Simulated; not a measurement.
input.yaml

```yaml
crystal:
  lattice:
    - [2.04030396, -5.69430988, -0.0068731]
    - [2.06762636, 5.70418212, 0.0087397]
    - [0.00187965, 0.00568072, 4.07934174]
  atoms:
    - { symbol: Sn, position: [0.8722851137, 0.1172520126, 0.2542853723] }
    - { symbol: Sn, position: [0.1210094248, 0.8770233621, 0.745305243] }
    - { symbol: S, position: [0.6521104247, 0.3528943969, 0.2499042375] }
    - { symbol: S, position: [0.3545941657, 0.6528310995, 0.7505027532] }
basis:
  ecutwfc: 420
kpoints:
  mp_grid: { grid: [8, 8, 8] }
hamiltonian:
  xc: pbesol
scf:
  occupations: { method: gaussian, width: 0.02 }
output:
  forces: true
  stress: true
  eigenvalues: true
```

Run as
```bash
dft run input.yaml --threads 1 --pin off --max-ram 1331MiB --backend cpu --events-out ev --progress --plain --runs-dir out
```

Method: DFT PBEsol, scalar-relativistic, plane waves, PAW.

From the run's log, abridged (final results; tables in files aren't shown):

```
SCF 1 converged in 6 iterations: F = -13671.226807 eV  dr2 = 2.53e-8
SCF converged after 6 iterations
Free energy (F): -13671.226807 eV
Harris-Foulkes:  -13671.226807 eV  (|F-HF|=1.47e-9)
Internal energy: -13671.226807 eV  (E = F + TS)
E sigma→0 (E₀):  -13671.226807 eV
Fermi energy:    8.543687 eV
--- Per-component energies (eV) ---
  E_band       = -199.108894
  E_kinetic    = 582.847662
  E_local      = -2113.693250  (includes V_loc(G=0)·N_el)
  E_nonlocal   = -4.425074
  E_hartree    = 1207.405389
  E_xc         = -951.470419
  E_vxc        = -368.859532  (∫ρ·V_xc dr)
  E_paw        = -9292.702952  (= ΣΔE_a)
  E_vpaw       = -709.789614  (= ΣTr[D̂ρ^β])
  E_aug_tail   = 0.000002  (compensation charges beyond the density's cutoff)
  E_ewald      = -3099.881744
  E_core_change = 0.693578  (= ΣΔE_core)
  E_smearing   =  0.000000  (= −TS)
--- Forces (eV/Å), atoms counted from 1 ---
  atom   1  Sn    -0.00906033     0.18201614    -0.01419194
  atom   2  Sn    -0.00929639    -0.22393190     0.01119207
  atom   3  S      0.00420415    -0.01605769     0.00002227
  atom   4  S      0.01415920     0.05797340     0.00297756
--- Stress (GPa, compression-positive) ---
       -2.575622      -0.133861      -0.056092
       -0.133861      -1.518348      -0.072314
       -0.056092      -0.072314      -2.121472
  P = ⅓ Tr σ = -2.0718 GPa (-20.718 kbar)
--- Band table (eV; the first three rows and the last of 260) ---
  k-point 0: bands = ["-12.9380", "-12.9300", "-12.9135", "-12.9087", "-12.9026", "-12.8990", "-12.8709", "-12.8671", "-12.8552", "-12.8192", "-5.4455", "-3.6046", "2.3863", "2.6642", "3.6658", "4.6735", "4.9762", "5.8477", "6.4465", "7.7526", "11.8548", "12.3344", "12.4411", "13.0039"]
  k-point 1: bands = ["-12.9347", "-12.9272", "-12.9157", "-12.9116", "-12.9052", "-12.8933", "-12.8707", "-12.8660", "-12.8544", "-12.8225", "-5.3534", "-3.6112", "2.0188", "2.6694", "3.4581", "4.9575", "5.0934", "5.9455", "6.6536", "7.6523", "11.7025", "11.8901", "12.5405", "12.7047"]
  k-point 2: bands = ["-12.9295", "-12.9208", "-12.9205", "-12.9120", "-12.9099", "-12.8831", "-12.8710", "-12.8636", "-12.8528", "-12.8313", "-5.0886", "-3.6710", "1.4060", "2.3114", "3.4607", "5.3296", "5.4253", "6.1939", "7.1240", "7.4453", "10.8469", "10.9343", "11.1825", "12.1192"]
  k-point 259: bands = ["-12.9269", "-12.9239", "-12.9189", "-12.9139", "-12.8981", "-12.8939", "-12.8660", "-12.8549", "-12.8436", "-12.8419", "-4.1920", "-4.1613", "0.4897", "0.5450", "6.1685", "6.2112", "6.4032", "6.4331", "7.1930", "7.2564", "10.2140", "10.2425", "10.7301", "10.7578"]
```

The calculation finished and met its thresholds.

Timing: the PBEsol single point behind this (4 atoms in its input) needed 1.9 min (wall time) on one thread (processor not recorded). The program was a development build.
